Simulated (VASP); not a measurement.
# SiTe2 (P-3m1) in VASP: a series of runs

Runs on SiTe2. Level: PBE. Tasks: single point.

All numbers are computed with VASP 6.6.1; they aren't measurements. Logs are shortened: lines on timing, memory, paths and dates and some standing lists are left out, and cuts for length are marked.

### Step 1. The crystal as given

The structure is trigonal, space group P-3m1 (No. 164). The conventional cell has a = 3.800 Å, b = 3.800 Å, c = 7.079 Å, α = 90.00°, β = 90.00°, γ = 120.00°. Around Te (site symmetry 3m) lie 3 Si at 2.72 Å. Si (site symmetry -3m) has 6 Te at 2.72 Å as nearest neighbours.

The cell comes from a database or a generator and needn't be the stable form of this composition.

### Step 2. Single point, PBE, spin-orbit coupling, no magnetisation

Contents of INCAR:

```
SYSTEM = SiTe2
PREC     = Accurate       ! precision mode
ENCUT    = 460            ! plane-wave cutoff, eV
EDIFF    = 1E-7           ! SCF threshold, eV
ISMEAR   = 0              ! smearing method
SIGMA    = 0.02           ! smearing width, eV
LREAL    = .FALSE.        ! projectors in reciprocal space
LASPH    = .TRUE.         ! aspherical terms in the spheres
NELM     = 100            ! most SCF steps
ALGO     = Normal         ! electronic algorithm
ISIF     = 2              ! what is computed and relaxed
LWAVE    = .FALSE.        ! write WAVECAR
LCHARG   = .FALSE.        ! write CHGCAR
MAGMOM   = 0 0 0 0 0 0 0 0 0 ! initial moments
LORBIT   = 11             ! projections on sites
LSORBIT  = .TRUE.         ! spin-orbit coupling
GGA_COMPAT= .FALSE.      
GGA      = PE             ! functional
NBANDS   = 32             ! bands
```

Contents of KPOINTS:

```
Automatic mesh
0
G
  5 5 3
  0 0 0
```

Contents of POSCAR:

```
SiTe2
1.0
    3.8004703723      0.0000000000      0.0000000000
   -1.9002351861      3.2913038887      0.0000000000
    0.0000000000      0.0000000000      7.0790864000
Te Si
2 1
Direct
    0.6666666667      0.3333333333      0.2265916000
    0.3333333333      0.6666666667      0.7734084000
    0.0000000000      0.0000000000      0.0000000000
```

Potentials or basis: VASP PAW PBE potentials, release 64 (Te, Si).

The run is started by

```sh
> cat potpaw_PBE.64/Te/POTCAR potpaw_PBE.64/Si/POTCAR > POTCAR
> mpirun -np 1 vasp_ncl > vasp.out
```

OUTCAR:

```text
SYSTEM = SiTe2
   PREC = Accurate
   ENCUT = 460
   EDIFF = 1E-7
   ISMEAR = 0
   LREAL = .FALSE.
   LASPH = .TRUE.
   NELM = 100
   ISIF = 2
   LORBIT = 11
   LSORBIT = .TRUE.
   GGA = PE

 Found     12 irreducible k-points:

 Following reciprocal coordinates:
            Coordinates               Weight
  0.000000  0.000000  0.000000      1.000000
  0.200000  0.000000  0.000000      6.000000
  0.400000  0.000000  0.000000      6.000000
  0.200000  0.200000  0.000000      6.000000
  0.400000  0.200000  0.000000      6.000000
  0.000000  0.000000  0.333333      2.000000
   k-points           NKPTS =     12   k-points in BZ     NKDIM =     12   number of bands    NBANDS=     32
   number of dos      NEDOS =    301   number of ions     NIONS =      3
   total plane-waves  NPLWV =  39200
   dimension x,y,z NGX =    28 NGY =   28 NGZ =   50
   dimension x,y,z NGXF=    56 NGYF=   56 NGZF=  100
   ions per type =               2   1
   NGX,Y,Z   is equivalent  to a cutoff of  12.25, 12.25, 11.74 a.u.
   NGXF,Y,Z  is equivalent  to a cutoff of  24.50, 24.50, 23.48 a.u.
 SYSTEM =  SiTe2
   PREC   = accura    normal or accurate (medium, high low for compatibility)
   ISTART =      0    job   : 0-new  1-cont  2-samecut
   ICHARG =      2    charge: 1-file 2-atom 10-const
   ISPIN  =      1    spin polarized calculation?
   LNONCOLLINEAR =      T non collinear calculations
   LSORBIT =      T    spin-orbit coupling
   LASPH  =      T    aspherical Exc in radial PAW
   ENCUT  =  460.0 eV  33.81 Ry    5.81 a.u.   6.65  6.65 12.38*2*pi/ulx,y,z
   NELM   =    100;   NELMIN=  2; NELMDL= -5     # of ELM steps
   EDIFF  = 0.1E-06   stopping-criterion for ELM
   LREAL  =      F    real-space projection
   EDIFFG = 0.1E-05   stopping-criterion for IOM
   NSW    =      0    number of steps for IOM
   IBRION =     -1    ionic relax: 0-MD 1-quasi-New 2-CG
   NFREE  =      0    steps in history (QN), initial steepest desc. (CG)
   ISIF   =      2    stress and relaxation
   ISYM   =      2    0-nonsym 1-usesym 2-fastsym
   POTIM  = 0.5000    time-step for ionic-motion
   TEBEG  =    0.0;   TEEND  =   0.0 temperature during run
   PSTRESS=    0.0 pullay stress
   NELECT =      16.0000    total number of electrons
   NUPDOWN=      -1.0000    fix difference up-down
   EMIN   =  10.00;   EMAX   =-10.00  energy-range for DOS
   EFERMI =   0.00;   METHOD = LEGACY
   ISMEAR =     0;   SIGMA  =   0.02  broadening in eV -4-tet -1-fermi 0-gaus
   EFERMI_NEDOS =   21; number of points for ismear=-14 and -15
   IALGO  =     38    algorithm
   IMIX   =      4    mixing-type and parameters
     AMIX     =   0.40;   BMIX     =  1.00
     AMIX_MAG =   1.60;   BMIX_MAG =  1.00
  volume/ion in A,a.u.               =      29.52       199.19
  Fermi-wavevector in a.u.,A,eV,Ry     =   0.925523  1.748985 11.654658  0.856593
[... 237 lines left out ...]
  external PRESSURE =      10.1748183 kB  Pullay stress =       0.0000000 kB

 VOLUME and BASIS-vectors are now :
 -----------------------------------------------------------------------------
  energy-cutoff  :      460.00
  volume of cell :       88.55
      direct lattice vectors                 reciprocal lattice vectors
     3.800470372  0.000000000  0.000000000     0.263125325  0.151915477  0.000000000
    -1.900235186  3.291303889  0.000000000     0.000000000  0.303830954  0.000000000
     0.000000000  0.000000000  7.079086400     0.000000000  0.000000000  0.141261166

 POSITION                                       TOTAL-FORCE (eV/Angst)
 -----------------------------------------------------------------------------------
      1.90024      1.09710      1.60406        -0.000000      0.000000      0.344463
     -0.00000      2.19420      5.47502         0.000000     -0.000000     -0.344463
      0.00000      0.00000      0.00000        -0.000000      0.000000      0.000000
 -----------------------------------------------------------------------------------
    total drift:                                0.000000     -0.000000      0.000000

  FREE ENERGIE OF THE ION-ELECTRON SYSTEM (eV)
  ---------------------------------------------------
  free  energy   TOTEN  =       -11.7829362591 eV

  energy  without entropy=      -11.7816241593  energy(sigma->0) =      -11.78228021

 Spin-Orbit-Coupling matrix elements

 Ion:    1  E_soc:     -0.2356467
 l=   1
     0.0000000    -0.0386734    -0.0401267
    -0.0386734     0.0000000    -0.0386734
    -0.0401267    -0.0386734     0.0000000
 l=   2
     0.0000000    -0.0000250     0.0000000    -0.0000250    -0.0001296
    -0.0000250     0.0000000    -0.0000582    -0.0000038    -0.0000250
     0.0000000    -0.0000582     0.0000000    -0.0000582     0.0000000
    -0.0000250    -0.0000038    -0.0000582     0.0000000    -0.0000250
    -0.0001296    -0.0000250     0.0000000    -0.0000250     0.0000000
 l=   3
     0.0000000     0.0000000     0.0000000     0.0000000     0.0000000     0.0000000     0.0000000
     0.0000000     0.0000000     0.0000000     0.0000000     0.0000000     0.0000000     0.0000000
     0.0000000     0.0000000     0.0000000     0.0000000     0.0000000     0.0000000     0.0000000
     0.0000000     0.0000000     0.0000000     0.0000000     0.0000000     0.0000000     0.0000000
[... 29 lines left out ...]
 l=   2
     0.0000000     0.0000000     0.0000000     0.0000000     0.0000000
     0.0000000     0.0000000     0.0000000     0.0000000     0.0000000
     0.0000000     0.0000000     0.0000000     0.0000000     0.0000000
     0.0000000     0.0000000     0.0000000     0.0000000     0.0000000
     0.0000000     0.0000000     0.0000000     0.0000000     0.0000000
 l=   3
     0.0000000     0.0000000     0.0000000     0.0000000     0.0000000     0.0000000     0.0000000
     0.0000000     0.0000000     0.0000000     0.0000000     0.0000000     0.0000000     0.0000000
     0.0000000     0.0000000     0.0000000     0.0000000     0.0000000     0.0000000     0.0000000
     0.0000000     0.0000000     0.0000000     0.0000000     0.0000000     0.0000000     0.0000000
     0.0000000     0.0000000     0.0000000     0.0000000     0.0000000     0.0000000     0.0000000
     0.0000000     0.0000000     0.0000000     0.0000000     0.0000000     0.0000000     0.0000000
     0.0000000     0.0000000     0.0000000     0.0000000     0.0000000     0.0000000     0.0000000

 total charge

# of ion       s       p       d       tot
------------------------------------------
    1        1.398   1.922   0.042   3.362
    2        1.398   1.922   0.042   3.362
    3        0.789   0.725   0.000   1.514
--------------------------------------------------
tot          3.584   4.569   0.085   8.238

 magnetization (x)

# of ion       s       p       d       tot
------------------------------------------
    1        0.000   0.000   0.000   0.000
    2        0.000   0.000   0.000   0.000
    3        0.000   0.000   0.000   0.000
--------------------------------------------------
tot          0.000   0.000   0.000   0.000

 magnetization (y)

# of ion       s       p       d       tot
------------------------------------------
    1        0.000  -0.000  -0.000  -0.000
    2       -0.000  -0.000  -0.000  -0.000
    3        0.000  -0.000   0.000  -0.000
--------------------------------------------------
tot          0.000  -0.000  -0.000  -0.000

 magnetization (z)

# of ion       s       p       d       tot
------------------------------------------
    1        0.000   0.000   0.000   0.000
    2        0.000   0.000   0.000   0.000
    3        0.000   0.000   0.000   0.000
--------------------------------------------------
tot          0.000   0.000   0.000   0.000
```

Wall time 64 s (1 thread of Intel Xeon Platinum 8375C at 2.90GHz (Ice Lake), shared host); peak memory 0.36 GiB.

These settings aren't checked as converged: the numbers below hold their error.

Results:

```
Free energy                                           : -11.7829 eV
Pressure                                              : 1.0 GPa
Largest force                                         : 0.344 eV/Å
Valence electrons inside the program's atomic spheres : Te 3.36; Si 1.51
```

Caveat: the k mesh is coarse (spacing up to 0.38 Å⁻¹), so the values aren't converged; this functional lacks dispersion, which binds the layers, so the pressure and a relaxed spacing across them are unreliable.

### Step 3. Single point, PBE, spin-orbit coupling, no magnetisation

Changes to INCAR since step 2:

```diff
@@ -2,3 +2,3 @@
 PREC     = Accurate       ! precision mode
-ENCUT    = 460            ! plane-wave cutoff, eV
+ENCUT    = 520            ! plane-wave cutoff, eV
 EDIFF    = 1E-7           ! SCF threshold, eV
```

KPOINTS is that of step 2.

POSCAR is that of step 2.

Potentials or basis: VASP PAW PBE potentials, release 64 (Te, Si).

The run is started by

```sh
> cat potpaw_PBE.64/Te/POTCAR potpaw_PBE.64/Si/POTCAR > POTCAR
> mpirun -np 1 vasp_ncl > vasp.out
```

Wall time 71 s (1 thread of Intel Xeon Platinum 8375C at 2.90GHz (Ice Lake), shared host); peak memory 0.39 GiB.

The run converged, but some of its settings lie outside the range that counts as converged, so its numbers aren't taken as properties of the crystal.

Results:

```yaml
Free_energy: -11.7830 eV
Pressure: 1.0 GPa
Largest_force: 0.344 eV/Å
Valence_electrons_inside_the_program's_atomic_spheres: Te 3.36; Si 1.51
```

Caveat: the k mesh is coarse (spacing up to 0.38 Å⁻¹), so the values aren't converged; this functional lacks dispersion, which binds the layers, so the pressure and a relaxed spacing across them are unreliable.

### Step 4. Single point, PBE, spin-orbit coupling, no magnetisation

Changes to INCAR since step 3:

```diff
@@ -2,3 +2,3 @@
 PREC     = Accurate       ! precision mode
-ENCUT    = 520            ! plane-wave cutoff, eV
+ENCUT    = 460            ! plane-wave cutoff, eV
 EDIFF    = 1E-7           ! SCF threshold, eV
```

Contents of KPOINTS:

```
Automatic mesh
0
G
  6 6 3
  0 0 0
```

POSCAR is that of step 3.

The run is started by

```sh
> cat potpaw_PBE.64/Te/POTCAR potpaw_PBE.64/Si/POTCAR > POTCAR
> mpirun -np 1 vasp_ncl > vasp.out
```

It took 84 s on 1 thread of Intel Xeon Platinum 8375C at 2.90GHz (Ice Lake), shared host; peak memory 0.37 GiB.

These settings aren't checked as converged: the numbers below hold their error.

What came out:

- Free energy: -11.7915 eV
- Pressure: 0.9 GPa
- Largest force: 0.298 eV/Å
- Valence electrons inside the program's atomic spheres: Te 3.37; Si 1.50

Caveat: this functional lacks dispersion, which binds the layers, so the pressure and a relaxed spacing across them are unreliable.

### Step 5. Single point, PBE, spin-orbit coupling, no magnetisation

Changes to INCAR since step 4:

```diff
@@ -2,3 +2,3 @@
 PREC     = Accurate       ! precision mode
-ENCUT    = 460            ! plane-wave cutoff, eV
+ENCUT    = 340            ! plane-wave cutoff, eV
 EDIFF    = 1E-7           ! SCF threshold, eV
```

Contents of KPOINTS:

```
Automatic mesh
0
G
  7 7 4
  0 0 0
```

POSCAR is that of step 4.

The run is started by

```sh
> cat potpaw_PBE.64/Te/POTCAR potpaw_PBE.64/Si/POTCAR > POTCAR
> mpirun -np 1 vasp_ncl > vasp.out
```

It took 74 s on 1 thread of Intel Xeon Platinum 8375C at 2.90GHz (Ice Lake), shared host; peak memory 0.3 GiB.

These settings aren't checked as converged: the numbers below hold their error.

Results:

```
Free energy                                           : -11.8097 eV
Pressure                                              : 0.8 GPa
Largest force                                         : 0.247 eV/Å
Valence electrons inside the program's atomic spheres : Te 3.37; Si 1.50
```

Caveat: this functional lacks dispersion, which binds the layers, so the pressure and a relaxed spacing across them are unreliable.

### Step 6. Single point, PBE, spin-orbit coupling, no magnetisation

Changes to INCAR since step 5:

```diff
@@ -2,3 +2,3 @@
 PREC     = Accurate       ! precision mode
-ENCUT    = 340            ! plane-wave cutoff, eV
+ENCUT    = 520            ! plane-wave cutoff, eV
 EDIFF    = 1E-7           ! SCF threshold, eV
```

Contents of KPOINTS:

```
Automatic mesh
0
G
  6 6 3
  0 0 0
```

POSCAR is that of step 5.

Potentials or basis: VASP PAW PBE potentials, release 64 (Te, Si).

The run is started by

```sh
> cat potpaw_PBE.64/Te/POTCAR potpaw_PBE.64/Si/POTCAR > POTCAR
> mpirun -np 1 vasp_ncl > vasp.out
```

Run time: 93 s. Hardware: 1 thread of Intel Xeon Platinum 8375C at 2.90GHz (Ice Lake), shared host; peak memory 0.4 GiB.

The run converged, but some of its settings lie outside the range that counts as converged, so its numbers aren't taken as properties of the crystal.

Results:

| Quantity | Value |
| --- | --- |
| Free energy | -11.7915 eV |
| Pressure | 0.9 GPa |
| Largest force | 0.298 eV/Å |
| Valence electrons inside the program's atomic spheres | Te 3.37; Si 1.50 |

Caveat: this functional lacks dispersion, which binds the layers, so the pressure and a relaxed spacing across them are unreliable.
